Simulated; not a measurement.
AgI: what symmetry allows forces and stress to be

```yaml
crystal:
  lattice:
    - [4.56113, 0.03139, 0.00000]
    - [0.03139, 4.56113, 0.00000]
    - [0.00000, 0.00000, 6.57941]
  atoms:
    - { symbol: Ag, position: [0.00000, 0.00000, 0.98752] }
    - { symbol: Ag, position: [0.50000, 0.50000, 0.98752] }
    - { symbol: I, position: [0.00000, 0.50000, 0.72141] }
    - { symbol: I, position: [0.50000, 0.00000, 0.30355] }
```

The calculation used an electronic-structure code, DFT PBE, scalar-relativistic, plane waves, PAW.

Settings: cutoff 420 eV, Γ-centred mesh 6×6×4 on the computed 4-atom cell, Gaussian smearing of 0.02 eV; no spin polarisation.

This distorted cell has space group Cmm2, with 4 operations.

Problem. Without a calculation: in which directions can each atom feel a force?

Solution. A force must be left unchanged by every operation that keeps its atom in place, so it lies in the space that those operations leave fixed. Atoms that the group maps onto each other feel forces of one size.
```tsv
atom	site symmetry	operations at the site	equivalent to atom	allowed force (Cartesian)
Ag1	..2	2	1	along (0.00, 0.00, 1.00)
Ag2	..2	2	1	along (0.00, 0.00, 1.00)
I3	mm2	4	3	along (0.00, 0.00, 1.00)
I4	mm2	4	4	along (0.00, 0.00, 1.00)
```

That leaves 3 independent force components of 12, tied by 1 condition that the forces sum to zero, so 2 remain. A relaxation in this cell that keeps the symmetry moves the atoms in these directions alone.

Problem. And the stress tensor?

Solution. It must be invariant under the point group, which leaves 3 independent components: yz, xz vanish; xx = yy.

Problem. Do the computed values obey this?

Solution. Yes. Forces (eV/Å):
```
Ag1  0.000  0.000  0.355
Ag2  0.000  0.000  0.355
I3   0.000  0.000  0.101
I4   0.000  0.000 -0.811
```

Stress (GPa, compression positive, xx yy zz yz xz xy): -0.83 -0.83 -1.44 0.00 0.00 -0.03. The program imposes the same operations on density, forces and stress, so this confirms the analysis and is no independent test of the calculation.

 The cell holds layers, and where no dispersion correction was added their binding is poorly described.

This form isn't the usual stable structure of the compound.

The PBE single point behind this (4 atoms in its input) took 16 s on one thread (processor not recorded). The program was a development build.
